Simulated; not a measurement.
## Band alignment of van der Waals layers

Plane-wave DFT, PBE (D3 dispersion in the geometry where needed), scalar-relativistic PAW potentials, cutoff 420 eV, no spin-orbit coupling; no spin polarisation. Each layer was relaxed alone in vacuum; layers built from a prototype may never have been made or may have a lower form. Levels count down from the vacuum level.

| layer | valence top (eV) | conduction bottom (eV) |
| --- | --- | --- |
| ZrS₂ (P-3m1 as a slab) | 6.40 | 5.30 |
| MgF₂ (P-3m1 as a slab, built from a prototype) | 9.79 | 2.28 |
| P (Pmna as a slab) | 4.92 | 4.19 |
| HfS₂ (P-3m1 as a slab, built from a prototype) | 6.34 | 5.13 |

Line the vacuum levels up. What type is each pair, where do electrons and holes collect, and what gap is left across the pair?

| pair | type | electrons | holes | highest valence top to lowest conduction bottom (eV) |
| --- | --- | --- | --- | --- |
| ZrS₂ / MgF₂ | I (straddling) | ZrS₂ | ZrS₂ | 1.10 |
| ZrS₂ / P | III (broken) | ZrS₂ | P | -0.38 |
| ZrS₂ / HfS₂ | II (staggered), close call | ZrS₂ | HfS₂ | 1.04 |
| MgF₂ / P | I (straddling) | P | P | 0.73 |
| MgF₂ / HfS₂ | I (straddling) | HfS₂ | HfS₂ | 1.21 |
| P / HfS₂ | III (broken) | HfS₂ | P | -0.21 |

Electrons fall to the conduction band that lies deepest under vacuum, holes rise to the shallowest valence band. Type II parts the carriers (detectors, tunnel transistors once the gap left is small), type I gathers them (emitters), and in type III charge moves over until a dipole builds up, so the rule fails there. It holds best for weak coupling; no stack was computed, and quasiparticle corrections widen the gap of a free layer by about 1 eV or more, and by 2 eV or more in MgF₂. That can turn type III into II. A close call has an offset or a gap across the pair under 0.1 eV in size, or puts a carrier in the layer whose edges move out most (as a rule the one with the wider gap) by a margin that the corrections can undo; such pairs can change type.

Spin-orbit coupling, left out, can lift the valence top by a tenth of an eV or more in selenides, tellurides and layers of other heavy elements.

Cost: about 4.7 core-minutes for the runs cited, on Intel Xeon Processor @ 2.70GHz, AMD EPYC 7R43 (Zen 3) (shared hosts).